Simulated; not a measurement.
**TiSe: levels along high-symmetry lines**

```
Ti Se
1.0
     3.55900    0.00000    0.00000
    -1.77950    3.08218    0.00000
     0.00000    0.00000    6.22000
Ti Se
2 2
Direct
  0.00000 0.00000 0.00000
  0.00000 0.00000 0.50000
  0.33333 0.66667 0.25000
  0.66667 0.33333 0.75000
```

Atom numbers follow the list: Ti1, Ti2, Se3, Se4.

Conventional cell: a = 3.559 Å, b = 3.559 Å, c = 6.220 Å, α = 90.00°, β = 90.00°, γ = 120.00°. Around Ti (atom 1) lie 6 Se at 2.58 Å. Around Se (atom 3) lie 6 Ti at 2.58 Å.

The cell comes from COD entry 9008919, which wasn't checked; take it as a given geometry.

Method: DFT, PBE, all-electron LAPW, scalar-relativistic.

Sampling and basis: a Γ-centred 11×11×6 k mesh, Fermi–Dirac smearing of 0.05 eV, basis error target 0.5 meV/atom, no spin polarisation.

Points in fractions of the reciprocal vectors of this cell: Γ (0, 0, 0), M (0.5, 0, 0), K (0.333, 0.333, 0), A (0, 0, 0.5), L (0.5, 0, 0.5), H (0.333, 0.333, 0.5). The path joins them by straight lines in the order Γ–M–K–Γ–A–L–H–A–L; legs that retrace an earlier one aren't tabulated. Energies are in eV from the Fermi level.

Task: Is there a gap?

Result: none: bands cross the Fermi level, a metal.

Task: List the levels between -14 and 2 eV at the symmetry points.

Result: 
Γ: -7.64, -4.22 (×2), -2.34, -1.89, -1.69 (×2), -0.45 (×2), -0.42 (×2), 1.17 (×2)
M: -7.40, -5.83, -5.27, -4.93, -4.48, -3.40, -2.03, -0.28, 0.69, 1.09, 1.28, 1.41, 1.90
K: -6.56, -6.11 (×2), -4.97 (×2), -4.54, 0.14, 0.36 (×2), 0.51 (×2), 1.48
A: -5.61 (×2), -3.41 (×4), 0.10 (×4), 0.12 (×2)
L: -7.01 (×2), -4.60 (×2), -4.01 (×2), -1.04 (×2), 1.22 (×2), 1.44 (×2)
H: -6.29 (×2), -5.67 (×2), -4.67 (×2), -0.29 (×2), 0.79 (×2), 1.47 (×2), 1.50 (×2)

Cost: the run behind this (4 atoms in its input) needed 86 s of wall time on one thread of Arm Neoverse V2, with a peak memory of 0.69 GiB. Launch command: `dft run input.yaml --threads 1 --pin off --max-ram 4096MiB --backend cpu --events-out ev --progress --plain --runs-dir out`. The host was shared, so the time is rough. The program was a development build.
